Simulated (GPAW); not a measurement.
## SnS2 (Berndtite-2T) in GPAW: the effect of functional

The system is SnS2 (Berndtite-2T).

```
Sn S
1.0
     3.63900    0.00000    0.00000
    -1.81950    3.15147    0.00000
     0.00000    0.00000    5.86800
Sn S
1 2
Direct
  0.00000 0.00000 0.00000
  0.66667 0.33333 0.75000
  0.33333 0.66667 0.25000
```

Alike in all runs:

```yaml
Program: GPAW 26.7.0
Task: dielectric tensor
Cutoff: 400 eV
Basis: pw
k_mesh: 7 × 7 × 4
Occupations: fermi-dirac, width 0.001 eV
Spin: no spin polarisation
```

One run gave: dielectric constant 6.23 mean. Which functional did it use?
A. GLLB-SC
B. RPBE
C. LDA
D. AM05

A.

```tsv
functional	potentials or basis	dielectric constant (mean)
LDA	the program's PAW data sets (release 1.2.1) made for this functional	7.83
AM05	PAW data sets generated in the run's folder for this functional	7.31
GLLB-SC	the program's PAW data sets (release 1.2.1) made for this functional	6.23
RPBE	the program's PAW data sets (release 1.2.1) made for this functional	6.84
```

Caveats: the long-wavelength limit can be off by a per cent or two; a model potential gives levels but no total energy (some runs); response on these states lacks terms of the Hamiltonian (some runs).

Runs at the PBE level aren't shown here.

Timing: 4 timed runs behind this (inputs of 3 atoms) took 6.8 to 7.7 min of wall time each, on one thread of Intel Xeon at 2.5 GHz (Skylake/Cascade Lake). The hosts were shared, so the times are rough.
